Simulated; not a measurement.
Convergence of MgRh with the smearing width on a coarse mesh

All numbers below come from DFT PBE, scalar-relativistic, plane waves, PAW.

```
Mg Rh
1.0
     3.09920    0.00000    0.00000
     0.00000    3.09920    0.00000
     0.00000    0.00000    3.09920
Mg Rh
1 1
Direct
  0.00000 0.00000 0.00000
  0.50000 0.50000 0.50000
```

The plane-wave cutoff is 420 eV, the Γ-centred k-mesh is 7×7×7 and the spin treatment is unpolarised.

The atoms are held and the smearing width on a coarse mesh is swept. Energies are extrapolated to zero smearing and count from the reference run, 14×14×14 Γ-centred mesh, Gaussian smearing 0.1 eV. The cell isn't necessarily relaxed at this level. Pressure is positive in compression.

```tsv
rule, width (eV)	ΔE (meV/atom)	ΔF, free energy (meV/atom)	P (GPa)
Gaussian 0.01	7.47	8.91	2.72
Gaussian 0.05	7.40	8.33	2.73
Gaussian 0.1	?	?	?
Gaussian 0.2	5.97	-0.12	2.84
Gaussian 0.4	4.81	-21.1	3.10
```

Q: Fill in the withheld rows.

A: The withheld rows:

```tsv
rule, width (eV)	ΔE (meV/atom)	ΔF, free energy (meV/atom)	P (GPa)
Gaussian 0.1	7.44	6.35	2.77
```

Time and hardware: 5 timed runs behind this (PBE single point; inputs of 2 atoms) took 0.83 to 1 s of wall time each (median 0.88 s), on 2 threads (processor not recorded). The program was a development build.
